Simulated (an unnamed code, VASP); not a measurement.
AlP: VASP beside the unnamed code

```xyz
2
Lattice="0.0000 2.6986 2.7800 2.6986 0.0000 2.7800 2.6986 2.6986 0.0000" Properties=species:S:1:pos:R:3 pbc="T T T"
Al    0.0000    0.0000    0.0000
P     4.0480    4.0480    4.1700
```

Change from the starting cell: z stretched by +2 % at fixed volume, PAW files.

Alike in both runs: task electric field gradients; functional PBE; k mesh 13 × 13 × 13; occupations fermi-dirac, width 0.03 eV; no spin polarisation.

|  | VASP | unnamed code |
| --- | --- | --- |
| version | VASP 6.6.1 | unnamed code |
| potentials or method | VASP PAW PBE potentials, release 64 (Al, P) | PAW with the unnamed code's default frozen-core files, scalar-relativistic |
| plane-wave cutoff (eV) | 520 | 420 |
| valence electrons in the cell | 8 | 8 |

|  | VASP | unnamed code | unnamed code less VASP |
| --- | --- | --- | --- |
| gap on the k mesh at the Fermi level (eV) | 1.51 | 1.51 | +0.002 |
| pressure (GPa) | 2.6 | 2.7 | +0.10 |
| largest component of the traceless stress (GPa) | 1.33 | 1.33 | -0.005 |
| Vzz of the field gradient on the site that differs most (V/Å²) | 3.5 | 3.8 | +0.25 |

Caveats: an odd mesh through Γ misses points on the zone boundary, where band edges often lie.
